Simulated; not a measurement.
**AgBiS2: two-dimensional strain map**

These are results of DFT LDA, scalar-relativistic, plane waves, PAW, not measurements. Settings: plane waves to 420 eV, k-mesh 12×12×12 (Γ-centred), Gaussian smearing 0.05 eV. Spin–orbit coupling is left out, which matters for the heavy elements here. No spin polarisation. Energies are free energies at this smearing, counted from the undisturbed cell; pressure is positive in compression.

The starting cell (as given, not relaxed at this level; it stands at -5.9 GPa, and it needn't be the usual structure):

```xyz
4
Lattice="2.0249 1.1691 6.3697 -2.0249 1.1691 6.3697 0.0000 -2.3381 6.3697" Properties=species:S:1:pos:R:3 pbc="T T T"
Ag    0.0000    0.0000    9.5545
Bi    0.0000    0.0000    0.0000
S     0.0000    0.0000    4.7277
S     0.0000    0.0000   14.3814
```

The cell is strained by p along both x and y and by q along z, fractional coordinates fixed. Points are written (p, q).

Energy above the undisturbed cell in meV/atom (a dash: not computed):

```csv
p \ q,-0.050,-0.025,0.000,0.050
-0.050,-2.6,-19.1,-25.3,-9.8
0.000,-26.0,–,0.0,54.5
0.050,72.2,–,129.3,207.5
```

Pressure in GPa:

| p \ q | -0.050 | -0.025 | 0.000 | 0.050 |
| --- | --- | --- | --- | --- |
| -0.050 | 7.6 | 4.7 | 2.2 | -2.1 |
| 0.000 | -2.7 | – | -5.9 | -8.3 |
| 0.050 | -8.8 | – | -10.5 | -11.8 |

Gap on the k-mesh in eV:

```csv
p \ q,-0.050,-0.025,0.000,0.050
-0.050,0.23,0.48,0.55,0.52
0.000,0.24,–,0.39,0.54
0.050,0.21,–,0.26,0.36
```

Run times: 10 of the runs behind this (LDA single point; inputs of 4 atoms) needed 10 to 13 s of wall time each (median 11 s), on one thread (processor not recorded). Launch command: `dft run input.yaml --threads 1 --pin off --max-ram 1228MiB --backend cpu --events-out ev --progress --plain --runs-dir out`. The program was a development build.
